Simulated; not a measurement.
This log comes from an electronic-structure code, run on MgF₂ (Pa-3) from a database structure. It starts from the PBE minimum.

The cell given to it:
```xyz
12
Lattice="5.0151 0.0000 0.0000 0.0000 5.0151 0.0000 0.0000 0.0000 5.0151" Properties=species:S:1:pos:R:3 pbc="T T T"
Mg    0.0000    2.5076    2.5076
Mg    2.5076    2.5076    0.0000
Mg    2.5076    0.0000    2.5076
Mg    0.0000    0.0000    0.0000
F     1.7045    0.8031    4.2121
F     0.8031    4.2121    1.7045
F     4.2121    1.7045    0.8031
F     3.3106    3.3106    3.3106
F     1.7045    1.7045    1.7045
F     0.8031    3.3106    4.2121
F     4.2121    0.8031    3.3106
F     3.3106    4.2121    0.8031
```

The log, with set-up remarks and timings taken out:
```
Pseudopotential: Mg, paw, valence charge 10, recommended cutoff 500 eV (meta_gga)
Pseudopotential: F, paw, valence charge 7, recommended cutoff 500 eV (meta_gga)
Functional definition: r2SCAN
Crystal: 12 atoms, lattice volume = 126.137 Å³
Basis set: ecut = 500 eV, 3191 PW (Γ)
Bands: 60, of which v1, the nominal top of the filled ones, is band 48 counted from 1 (47 counted from 0)
Symmetry: 24 space group operations
Space group: Pa-3 (ITA 205)
k-points: 24 of 216
preconditioner: auto → Resta (q_TF=auto, 2.607 Å⁻¹)  ε∞=2.6  [insulator: Δε(μ)=7.814 eV  σ=0.020 eV  ℏωp=26.5 eV]
SCF 1 converged in 6 iterations: F = -14205.716230 eV  dr2 = 4.78e-8
relax step 1: F+E_penalty+E_count = -14205.71622992 eV  max|allowed force component| = 4.532e-3 eV/Å  Δτ_max = 0.0000 Å  P = -5.023 GPa  Ω = 126.137 Å³
SCF 2 converged in 4 iterations: F = -14205.780532 eV  dr2 = 8.42e-7
relax step 2: F+E_penalty+E_count = -14205.78053169 eV  max|allowed force component| = 2.745e-3 eV/Å  Δτ_max = 0.0040 Å  P = -3.122 GPa  Ω = 123.696 Å³
SCF 3 converged in 5 iterations: F = -14205.818820 eV  dr2 = 9.02e-7
relax step 3: F+E_penalty+E_count = -14205.81882034 eV  max|allowed force component| = 5.194e-4 eV/Å  Δτ_max = 0.0063 Å  P = +0.290 GPa  Ω = 119.885 Å³
SCF 4 converged in 4 iterations: F = -14205.818789 eV  dr2 = 2.05e-7
relax step 4: F+E_penalty+E_count = -14205.81878894 eV  max|allowed force component| = 8.307e-5 eV/Å  Δτ_max = 0.0004 Å  P = -0.011 GPa  Ω = 120.198 Å³
SCF 5 converged in 6 iterations: F = -14205.812215 eV  dr2 = 3.05e-11
relax step 5: F+E_penalty+E_count = -14205.81221467 eV  max|allowed force component| = 6.701e-5 eV/Å  Δτ_max = 0.0000 Å  P = +0.040 GPa  Ω = 120.198 Å³  (SCF on a basis re-selected at this cell)
Free energy (F): -14205.812215 eV
Fermi energy:    6.947325 eV
--- Stress (GPa, compression-positive) ---
        0.039726       0.000000       0.000000
        0.000000       0.039726       0.000000
        0.000000       0.000000       0.039726
  P = ⅓ Tr σ = 0.0397 GPa (0.397 kbar)
--- Relaxed structure (4 steps of the walk, 4 accepted, 1 SCFs on fresh bases) ---
  F+E_penalty+E_count = -14205.81221467 eV   max|allowed force component| = 6.701e-5 eV/Å
  cell:  # Å, volume = 120.1984 Å³
    - [4.935140, 0.000000, 0.000000]
    - [0.000000, 4.935140, 0.000000]
    - [0.000000, 0.000000, 4.935140]
  atoms:
    - { symbol: Mg, position: [0.000000, 0.500000, 0.500000] }
    - { symbol: Mg, position: [0.500000, 0.500000, 0.000000] }
    - { symbol: Mg, position: [0.500000, 0.000000, 0.500000] }
    - { symbol: Mg, position: [0.000000, 0.000000, 0.000000] }
    - { symbol: F, position: [0.341008, 0.158992, 0.841008] }
    - { symbol: F, position: [0.158992, 0.841008, 0.341008] }
    - { symbol: F, position: [0.841008, 0.341008, 0.158992] }
    - { symbol: F, position: [0.658992, 0.658992, 0.658992] }
    - { symbol: F, position: [0.341008, 0.341008, 0.341008] }
    - { symbol: F, position: [0.158992, 0.658992, 0.841008] }
    - { symbol: F, position: [0.841008, 0.158992, 0.658992] }
    - { symbol: F, position: [0.658992, 0.841008, 0.158992] }
```

Task: Write the input file that gave this output.

Result:
```yaml
crystal:
  # lattice and atoms as above
kpoints:
  mp_grid: { grid: [6, 6, 6] }
hamiltonian:
  xc: r2scan
scf:
  occupations: { method: fermi_dirac, width: 0.02 }
relax:
  f_tol: 0.005
  cell: {}
```
The relax steps with a changing cell volume need the relax block with cell. Keys that aren't typed take their defaults; thresholds and the kind of smearing can't be read off these lines.

Task: What wall time did it need on 1 × NVIDIA H100 80GB HBM3 with 2 threads of AMD EPYC 7R13 Processor (Zen 3) (shared host), and what peak of host memory did it reach?

Result: About 23 s, with a peak of 1.3 GiB.

The values are computed, spin-unpolarised, and not measurements.
